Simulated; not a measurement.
The system is ZnCu2SnSe4.

```
Sn Se Zn Cu
1.0
    -2.84410    2.84410    5.66890
     2.84410   -2.84410    5.66890
     2.84410    2.84410   -5.66890
Sn Se Zn Cu
1 4 1 2
Direct
  0.50000 0.50000 0.00000
  0.88730 0.36990 0.00000
  0.11270 0.11270 0.48260
  0.36990 0.88730 0.00000
  0.63010 0.63010 0.51740
  0.00000 0.00000 0.00000
  0.25000 0.75000 0.50000
  0.75000 0.25000 0.50000
```

* Program: an electronic-structure code
* Task: relaxation of cell and atoms
* Functional: PBEsol
* Potentials or basis: built-in PAW
* Cutoff: 420 eV (not typed: the program's choice for these potentials)
* k mesh: 7 × 7 × 7
* Occupations: fermi-dirac, width 0.05 eV
* Spin: no spin polarisation

At the start: volume 22.93 Å³/atom.

Task: How do energy, volume and symmetry change on relaxing?

Result: It ends after 5 steps and the volume is 22.64 Å³/atom (-1.3 %); space group I-42m (No. 121, to 0.05 Å).

The path:
```csv
step,energy change (eV),largest force (eV/Å),volume (Å³)
1,0.0000,0.8490,183.42
2,-0.1398,0.1201,183.65
3,-0.1513,0.0168,181.05
4,-0.1517,0.0043,181.12
5,-0.1510,0.0043,181.12
```

Final structure:
```
CELL_PARAMETERS angstrom
-2.82868 2.82868 5.65894
2.82868 -2.82868 5.65894
2.82868 2.82868 -5.65894
ATOMIC_POSITIONS crystal
Sn 0.50000 0.50000 0.00000
Se 0.89665 0.37554 0.00000
Se 0.10335 0.10335 0.47890
Se 0.37554 0.89665 0.00000
Se 0.62446 0.62446 0.52110
Zn 0.00000 0.00000 0.00000
Cu 0.25000 0.75000 0.50000
Cu 0.75000 0.25000 0.50000
```

Caveat: the plane-wave basis is chosen anew once the cell has moved, so the energies of steps on either side of that aren't comparable; the run has no spin polarisation; the PAW data sets come from PBE, with cores solved anew for the run's functional, which leaves a small shift of forces and pressure.

The PBEsol cell relaxation behind this (8 atoms in its input) took 99 s on 4 threads of Arm Neoverse V2, with a peak memory of 0.93 GiB. The command was `dft run input.yaml --threads 4 --pin off --max-ram 11264MiB --backend cpu --events-out ev --progress --plain --runs-dir out`. The host was shared, and the program was a development build.
